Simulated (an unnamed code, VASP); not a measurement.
## RbCl in VASP and in the unnamed code

Contents of INCAR:

```
ALGO     = Fast           # electronic algorithm
EDIFF    = 1E-7           # SCF threshold, eV
ENCUT    = 520            # plane-wave cutoff, eV
GGA      = PE             # functional
ISIF     = 2              # what is computed and relaxed
ISMEAR   = 0              # smearing method
LASPH    = T              # aspherical terms in the spheres
LCHARG   = T              # write CHGCAR
LELF     = T              # ELF
LREAL    = F              # projectors in reciprocal space
LVHAR    = T            
LWAVE    = F              # write WAVECAR
NBANDS   = 15             # bands
NELM     = 80             # most SCF steps
PREC     = Accurate       # precision mode
SIGMA    = 0.02           # smearing width, eV
```

Contents of KPOINTS:

```
k-points
0
Gamma
  6 6 6
```

POSCAR

```
RbCl
1.0
    4.1784109321      0.0000000000      0.0000000000
    0.0000000000      4.1784109321      0.0000000000
    0.0000000000      0.0000000000      3.9693657478
Rb Cl
1 1
Direct
    0.0000000000      0.0000000000      0.0000000000
    0.5000000000      0.5000000000      0.5000000000
```

Input for the unnamed code:

```yaml
crystal:
  lattice:
    - [4.1784109321, 0.0, 0.0]
    - [0.0, 4.1784109321, 0.0]
    - [0.0, 0.0, 3.9693657478]
  atoms:
    - { symbol: Rb, position: [0.0, 0.0, 0.0] }
    - { symbol: Cl, position: [0.5, 0.5, 0.5] }
basis:
  ecutwfc: 420
kpoints:
  mp_grid: { grid: [6, 6, 6] }
  band_path: { path: [VBM, CBM], npoints: 2 }
hamiltonian:
  xc: pbe
scf:
  occupations: { method: gaussian, width: 0.02 }
output:
  forces: true
  stress: true
  eigenvalues: true
checkpoint:
  read: start.run
  write: ck
  compress: false
  write_wavefunctions: false
  write_every: 100000
```

Alike in both runs: task single point; functional PBE; k mesh 6 × 6 × 6; occupations gaussian, width 0.02 eV; no spin polarisation.

```csv
,VASP,unnamed code
version,VASP 6.6.1,unnamed code
potentials or method,"VASP PAW PBE potentials, release 64 (Rb_sv, Cl)","scalar-relativistic, plane waves, PAW"
plane-wave cutoff (eV),520,420
valence electrons in the cell,16,16
```

|  | VASP | unnamed code | unnamed code less VASP |
| --- | --- | --- | --- |
| gap on the k mesh at the Fermi level (eV) | 4.30 | 4.30 | 0.000 |
| least direct gap on the mesh (eV) | 4.38 | 4.38 | -0.001 |
| pressure (GPa) | -1.1 | -1.1 | 0.00 |
| largest component of the traceless stress (GPa) | 1.09 | 1.09 | 0.000 |

With one functional, cell and mesh, what is left measures potentials, basis and numerics.

A k mesh can miss the band edges. A hybrid or GW would open this gap; PBE tends to underestimate it.
